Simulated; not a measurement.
**Calculated with an electronic-structure code: RbGeCl$_{3}$, relaxation**

Input:

```yaml
crystal:
  lattice:
    - [7.956609, 0.0, 0.0]
    - [0.0, 6.913723, 0.0]
    - [-1.625338, 0.0, 5.543858]
  atoms:
    - { symbol: Ge, position: [0.1205, 0.25, 0.0738] }
    - { symbol: Ge, position: [0.8795, 0.75, 0.9262] }
    - { symbol: Cl, position: [0.1256, 0.25, 0.6761] }
    - { symbol: Cl, position: [0.8744, 0.75, 0.3239] }
    - { symbol: Cl, position: [0.3233, 0.0062, 0.1878] }
    - { symbol: Cl, position: [0.6767, 0.5062, 0.8122] }
    - { symbol: Cl, position: [0.6767, 0.9938, 0.8122] }
    - { symbol: Cl, position: [0.3233, 0.4938, 0.1878] }
    - { symbol: Rb, position: [0.7057, 0.25, 0.3257] }
    - { symbol: Rb, position: [0.2943, 0.75, 0.6743] }
  symmetry: { tolerance: 0.0003 }
kpoints:
  mp_grid: { grid: [4, 4, 4], shift: [0, 0, 0] }
magnetization:
  spin_polarized: false
scf:
  occupations: { method: fermi_dirac }
  lower_state_search: "off"
hamiltonian:
  pseudopotentials: { kind: paw }
  xc: pbe
basis:
  ecutwfc: 420
  fft_grid_basis: typed
relax:
  max_steps: 60
  f_tol: 0.03
output:
  forces: true
  stress: true
  eigenvalues: true
  bader: true
  populations: true
  elf: true
  write_potential: true
  volumetric_format: npy
  dos:
    e_range: [-12, 8]
    de: 0.05
    projected: { site_lists: { Cl: [Cl], Ge: [Ge], Rb: [Rb] } }
checkpoint:
  read: saved_state
```

The command:

```bash
dft run input.yaml --threads 2 --pin off --max-ram 3584MiB --backend cpu --events-out ev --progress --plain --runs-dir out
```

Origin of the cell: a database entry, scaled a little.

The smearing width isn't typed, so it takes its default of 0.1 eV.

The saved state is a converged single point of the same cell.

Steps:

| step | ΔF (meV/atom) | max force component (eV/Å) | SCF iterations | step was |
| --- | --- | --- | --- | --- |
| 1 | 0.0 | 0.509 | 5 | accepted |
| 2 | -4.4 | 0.186 | 4 | accepted |
| 3 | -5.0 | 0.026 | 5 | accepted |
| 4 | -5.0 | 0.026 | 3 | accepted |

Step 1, with forces in eV/Å:

```xyz
10
Lattice="7.957 0.000 0.000 0.000 6.914 0.000 -1.625 0.000 5.544" Properties=species:S:1:pos:R:3:forces:R:3 pbc="T T T" step=1
Ge    0.839    1.728    0.409   -0.509    0.000    0.143
Ge    5.492    5.185    5.135    0.509    0.000   -0.143
Cl   -0.100    1.728    3.748    0.090    0.000   -0.390
Cl    6.431    5.185    1.796   -0.090    0.000    0.390
Cl    2.267    0.043    1.041    0.219   -0.318    0.120
Cl    4.064    3.500    4.503   -0.219   -0.318   -0.120
Cl    4.064    6.871    4.503   -0.219    0.318   -0.120
Cl    2.267    3.414    1.041    0.219    0.318    0.120
Rb    5.086    1.728    1.806    0.025    0.000   -0.006
Rb    1.246    5.185    3.738   -0.025    0.000    0.006
```

Step 2, with forces in eV/Å:

```xyz
10
Lattice="7.957 0.000 0.000 0.000 6.914 0.000 -1.625 0.000 5.544" Properties=species:S:1:pos:R:3:forces:R:3 pbc="T T T" step=2
Ge    0.863    1.728    0.413   -0.186    0.000    0.089
Ge    5.468    5.185    5.131    0.186    0.000   -0.089
Cl   -0.087    1.728    3.717    0.057    0.000   -0.125
Cl    6.419    5.185    1.827   -0.057    0.000    0.125
Cl    2.290    0.009    1.063    0.055   -0.045    0.000
Cl    4.042    3.466    4.481   -0.055   -0.045    0.000
Cl    4.042    6.904    4.481   -0.055    0.045    0.000
Cl    2.290    3.448    1.063    0.055    0.045    0.000
Rb    5.100    1.728    1.793    0.004    0.000   -0.004
Rb    1.232    5.185    3.751   -0.004    0.000    0.004
```

Step 3, with forces in eV/Å:

```xyz
10
Lattice="7.957 0.000 0.000 0.000 6.914 0.000 -1.625 0.000 5.544" Properties=species:S:1:pos:R:3:forces:R:3 pbc="T T T" step=3
Ge    0.842    1.728    0.398   -0.018    0.000    0.025
Ge    5.489    5.185    5.146    0.018    0.000   -0.025
Cl   -0.086    1.728    3.692    0.014    0.000   -0.026
Cl    6.417    5.185    1.852   -0.014    0.000    0.026
Cl    2.283    0.009    1.045    0.000    0.001   -0.004
Cl    4.048    3.465    4.499    0.000    0.001    0.004
Cl    4.048    6.905    4.499    0.000   -0.001    0.004
Cl    2.283    3.448    1.045    0.000   -0.001   -0.004
Rb    5.091    1.728    1.799   -0.011    0.000    0.002
Rb    1.240    5.185    3.745    0.011    0.000   -0.002
```

Step 4, with forces in eV/Å:

```xyz
10
Lattice="7.957 0.000 0.000 0.000 6.914 0.000 -1.625 0.000 5.544" Properties=species:S:1:pos:R:3:forces:R:3 pbc="T T T" step=4
Ge    0.842    1.728    0.398   -0.018    0.000    0.025
Ge    5.489    5.185    5.146    0.018    0.000   -0.025
Cl   -0.086    1.728    3.692    0.014    0.000   -0.026
Cl    6.417    5.185    1.852   -0.014    0.000    0.026
Cl    2.283    0.009    1.045    0.000    0.001   -0.004
Cl    4.048    3.465    4.499    0.000    0.001    0.004
Cl    4.048    6.905    4.499    0.000   -0.001    0.004
Cl    2.283    3.448    1.045    0.000   -0.001   -0.004
Rb    5.091    1.728    1.799   -0.011    0.000    0.002
Rb    1.240    5.185    3.745    0.011    0.000   -0.002
```

* Free energy lowered by: 5.0 meV/atom
* Final pressure: 1.21 GPa
* Relaxation steps listed: 4
* Gap on the mesh: 3.66 eV

Caveats: the SCF threshold is looser than advised for a stress; the relaxation held the start's symmetry, so the end may be a saddle point.

It ran for 99 s on 2 threads of Arm Neoverse V1, on a shared host, peak memory 0.77 GiB, from a saved density.
